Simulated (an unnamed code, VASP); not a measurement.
CuO (Tenorite) in VASP and in the unnamed code

File INCAR:

```
PREC = Accurate
ENCUT = 520
EDIFF = 1E-6
ISMEAR = -1
SIGMA = 0.05
LREAL = F
LASPH = T
NELM = 60
ALGO = Normal
ISIF = 2
LWAVE = F
LCHARG = T
GGA = PS
LELF = T
LVHAR = T
NBANDS = 25
```

Contents of KPOINTS:

```
Automatic mesh
0
Gamma
  10 10 5
```

File POSCAR:

```
CuO
1.0
    2.3755041962     -1.7359473225      0.0000000000
    2.3755041962      1.7359473225      0.0000000000
   -0.8718787375      0.0000000000      5.1260155593
Cu O
2 2
Direct
    0.4968000000      0.0032000000      0.5000000000
    0.0032000000      0.4968000000      0.0000000000
    0.4056000000      0.5714000000      0.7537000000
    0.5714000000      0.4056000000      0.2537000000
```

File input.yaml:

```yaml
crystal:
  lattice:
    - [2.3755041962, -1.7359473225, 0.0]
    - [2.3755041962, 1.7359473225, 0.0]
    - [-0.8718787375, 0.0, 5.1260155593]
  atoms:
    - { symbol: Cu, position: [0.4968, 0.0032, 0.5] }
    - { symbol: Cu, position: [0.0032, 0.4968, 0.0] }
    - { symbol: O, position: [0.4056, 0.5714, 0.7537] }
    - { symbol: O, position: [0.5714, 0.4056, 0.2537] }
kpoints:
  mp_grid: { grid: [10, 10, 5] }
scf:
  occupations: { method: fermi_dirac, width: 0.05 }
hamiltonian:
  xc: pbesol
  pseudopotentials: { kind: all_electron, lapw: { basis_error: 0.002 } }
output:
  forces: true
  stress: true
  eigenvalues: true
```

Change from the starting cell: volume scaled by 1.04.

Alike in both runs: task single point; functional PBEsol; k mesh 10 × 10 × 5; occupations fermi-dirac, width 0.05 eV; no spin polarisation.

|  | VASP | unnamed code |
| --- | --- | --- |
| version | VASP 6.6.1 | unnamed code |
| potentials or method | VASP PAW PBE potentials, release 64 (Cu, O) | all-electron LAPW, scalar-relativistic |
| plane-wave cutoff (eV) | 520 | see its input |

|  | VASP | unnamed code | unnamed code less VASP |
| --- | --- | --- | --- |
| gap on the k mesh at the Fermi level (eV) | none | none | - |
| pressure (GPa) | -8.3 | -8.9 | -0.64 |
| largest component of the traceless stress (GPa) | 3.29 | 3.59 | +0.299 |
| rms of the force components (eV/Å) | 0.396 | 0.392 | -0.0030 |

Atom by atom the forces differ by 0.018 eV/Å (rms over components). A gap of «none» marks a metal or a gap that the smearing closes. The unnamed code ran all-electron here, so the differences hold the error of VASP's frozen core and of both bases.

Caveats: the run has no spin polarisation; semilocal functionals often make such compounds metallic where correlation or magnetic order opens a gap, which also shifts bond lengths; the PAW data sets were made with another functional, which shifts forces and pressure a little (VASP).

How long it took:

|  | VASP | unnamed code |
| --- | --- | --- |
| wall time | not given | 108 s |
| run on | 1 core | 2 threads |
| processor | AMD EPYC 9R45 (Zen 5) | AMD EPYC 7R43 (Zen 3) |
| launch command | `mpirun -np 1 vasp_std > vasp.out` | `dft run input.yaml --threads 2 --pin off --max-ram 6144MiB --backend cpu --events-out ev --progress --plain --runs-dir out` |

Each run was timed once on a shared host, so it is rough. A time includes anything else that the run computed. The unnamed code was a development build.
